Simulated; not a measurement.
Write the native input for the program that does the following.

```
Task                : single point
Functional          : PBEsol
Potentials or basis : all-electron LAPW, scalar-relativistic
Cutoff              : 330 eV (chosen from the basis error)
Basis error allowed : 0.001 eV/atom
k mesh              : 10 × 10 × 6
Occupations         : fermi-dirac, width 0.05 eV
Spin                : no spin polarisation
```

The system is Mo2C.

```
Mo C
1.0
     3.05605    0.00000    0.00000
    -1.52802    2.64662    0.00000
     0.00000    0.00000    4.63896
Mo C
2 1
Direct
  0.66399 0.32570 0.75906
  0.33366 0.67430 0.24606
  0.01016 0.01320 0.50049
```

The cell comes from a database or a generator and needn't be the stable form of this composition.

The cell isn't the ideal one: atoms moved at random, drawn with an rms of 0.05 Å.

The input as run:

input.yaml

```yaml
crystal:
  lattice:
    - [3.0560497016, 0.0, 0.0]
    - [-1.5280248508, 2.6466166768, 0.0]
    - [0.0, 0.0, 4.63895685]
  atoms:
    - { symbol: Mo, position: [0.663987, 0.325702, 0.759058] }
    - { symbol: Mo, position: [0.333659, 0.674301, 0.24606] }
    - { symbol: C, position: [0.010158, 0.013204, 0.500487] }
kpoints:
  mp_grid: { grid: [10, 10, 6] }
scf:
  occupations: { method: fermi_dirac, width: 0.05 }
hamiltonian:
  xc: pbesol
  pseudopotentials: { kind: all_electron, lapw: { basis_error: 0.001 } }
output:
  forces: true
  stress: true
  eigenvalues: true
  populations: true
```

Potentials or basis: all-electron LAPW, scalar-relativistic.

Launch:

```sh
$ dft run input.yaml --threads 2 --pin off --max-ram 8192MiB --backend cpu --events-out ev --progress --plain --runs-dir out
```

Results of the run:

The pressure is -7.8 GPa. The largest force is 1.071 eV/Å, the band gap on the k mesh is none (metal or under the smearing width) and the loewdin charges are Mo +0.34; C -0.55 e.

It took 3.3 min on 2 threads of Arm Neoverse V1, with other jobs on the host, peak memory 1.1 GiB.
